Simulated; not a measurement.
## Settings and field gradients in ZrMo2O8

Cell: a structure deposited in the COD, atoms as given.

Space group C2/c (No. 15); a = 11.4330, b = 7.9350, c = 7.4600 Å, β = 122.32°.

```csv
site,Wyckoff,site symmetry,x,y,z
Zr,4e,2,0.5000,0.4822,0.7500
Mo,8f,1,0.7149,0.7793,0.7577
O7,8f,1,0.6293,0.9625,0.6677
O11,8f,1,0.6531,0.6635,0.9378
O15,8f,1,0.3501,0.3003,0.7119
O19,8f,1,0.5921,0.6148,0.5772
```

One atom of each set is listed; the run and its k-mesh use a cell of 22 atoms with edges of 6.96, 6.96, 7.46 Å.

Reference run. Method: Kohn–Sham DFT, PBE, plane waves and PAW, scalar-relativistic, 420 eV cutoff, Γ-centred 4×4×4 k-points, Fermi–Dirac smearing 0.02 eV.

It gives V_zz (10²¹ V/m²) Mo -14.72 (η 0.65), O19 -4.31 (η 0.98), Zr 4.28 (η 0.76), among others. Each of these runs changes the input as listed (caps on SCF iterations aside):

A. total_charge: not typed → -1
B. scf.occupations: {method: fermi_dirac, width: 0.02} → {method: fixed}

**Question.** Which of these changes matter for the gradients?

**Answer.** 

| run | Mo V_zz (η) | O19 V_zz (η) | Zr V_zz (η) | largest change of a gradient tensor, all atoms | note |
| --- | --- | --- | --- | --- | --- |
| A | 15.74 (0.98) | 4.00 (0.93) | 3.75 (0.61) | 3.63 | converged; cell charge -1 on a uniform background; no gap left; on Mo and O19 the largest value lies along another axis; odd number of electrons without spin polarisation |
| B | -14.72 (0.65) | -4.31 (0.98) | 4.28 (0.76) | 0.00 | converged |

Run A moves them most, on Mo (V_zz from -14.72 to 15.74); against its own size the tensor moves most on O15 among sites above 0.3 (by 1.35, V_zz from -4.21 to -3.35). Run B holds fixed occupations, which suit only a cell with a gap, which doesn't reach the result here.

On the reference run: At this cell the PBE pressure is 6 GPa, so with PBE the cell would grow if it were relaxed. The largest force is 0.8 eV/Å, so the atoms aren't at the calculated equilibrium and relaxing them would move these values. Without spin–orbit coupling (the program notes it for Mo and Zr) the gradients can shift by some per cent, and by up to a factor of two, as the program warns.

Cost: 3 timed runs behind this (inputs of 22 atoms) took 2.3 to 2.5 min of wall time each, on one thread of Arm Neoverse N1. Launch command: `dft run input.yaml --threads 1 --pin off --max-ram 3072MiB --backend cpu --events-out ev --progress --plain --runs-dir out`. The hosts were shared, and the program was a development build.
